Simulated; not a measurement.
## TlNi₂S₂

**What was measured.** A cell as deposited of tetragonal TlNi2S2 (space group I4/mmm), temperature not stated, from the Crystallography Open Database (1978), has a, c = 3.792, 12.770 Å and 18.36 Å³/atom.

Method: PBE, scalar-relativistic; collinear spin; PAW, 420 eV, 10×10×10 k-mesh, Gaussian smearing of 0.05 eV; PAW files: the program's generated set soft_2.

```cif
data_structure
_symmetry_space_group_name_H-M 'I4/mmm'
_symmetry_Int_Tables_number 139
_cell_length_a 3.8114
_cell_length_b 3.8114
_cell_length_c 12.9135
_cell_angle_alpha 90.000
_cell_angle_beta 90.000
_cell_angle_gamma 90.000
_cell_volume 187.59
loop_
_atom_site_label
_atom_site_type_symbol
_atom_site_symmetry_multiplicity
_atom_site_Wyckoff_symbol
_atom_site_fract_x
_atom_site_fract_y
_atom_site_fract_z
_atom_site_occupancy
Tl1 Tl 2 a 0.00000 0.00000 0.00000 1
Ni1 Ni 4 d 0.00000 0.50000 0.25000 1
S1 S 4 e 0.00000 0.00000 0.34220 1
```

The chain of runs began from a cell as deposited in COD, expanded in volume.

Magnetic state: non-magnetic, site spin moments none.

The cell above was scaled in volume, and shape and atoms were relaxed at each volume within its symmetry. Energies are counted from the cell above.

Cell and atoms are those of this level's equilibrium.

| V (Å³/atom) | ΔE (meV/atom) | P (GPa) |
| --- | --- | --- |
| 17.73 | 8.3 | 2.7 |
| 18.01 | 4.2 | 1.9 |
| 18.38 | 1.0 | 0.9 |
| 18.76 | 0.0 | 0.0 |
| 19.13 | 0.9 | -0.8 |
| 19.51 | ? | ? |
| 20.07 | 10.3 | -2.4 |
| 20.64 | 20.0 | -3.1 |

Q: Fill in the withheld row.

A: ΔE (meV/atom): 3.5, P (GPa): -1.5.

Q: What do the points give for the equilibrium volume, the bulk modulus and its pressure derivative (third-order Birch–Murnaghan)?

A: V0 = 18.76 Å³/atom, B0 = 41 GPa, B0′ = 5.0.

B0·V0 = 41.4 GPa × 18.76 Å³ = 4.85 eV/atom sets the scale: near the minimum ΔE ≈ ½ B0 V0 x², with x = V/V0 − 1, and a pressure of 0.4 GPa squeezes the volume by about 1 %. At the ends of the curve: x = −5.5 % predicts 7.4 meV/atom and the run gives 8.3; x = +10.0 % predicts 24.2 meV/atom and the run gives 20.0. The curve is steeper than the parabola on the compressed side and flatter on the expanded side: the bulk modulus rises with pressure.

**Against experiment.** PBE gives 3.811, 12.913 Å and 18.76 Å³/atom, +2.2 % in volume (+0.7 % in length) from the database's cell. PBE usually overestimates volumes by a few per cent. The static lattice also lacks zero-point motion and thermal expansion, roughly 1.6 to 4.0 % in volume at 300 K (room temperature assumed) by Grüneisen's rule, γ·3k_BT/(B0·V0) with γ of 1 to 2.5, so its own overestimate is larger than the figure. Spin–orbit coupling, left out, also moves the volume of such heavy elements' compounds.

For elements this heavy, spin–orbit coupling would shift levels and gaps; it isn't included here. The run is a metal.

Run times: 8 of the runs behind this (inputs of 5 atoms) took 46 to 78 s of wall time each (median 53 s), on 4 threads of Arm Neoverse V2. Launch command: `dft run input.yaml --threads 4 --pin off --max-ram 7168MiB --backend cpu --events-out ev --progress --plain --runs-dir out`. The hosts were shared, so the times are rough. The program was a development build.
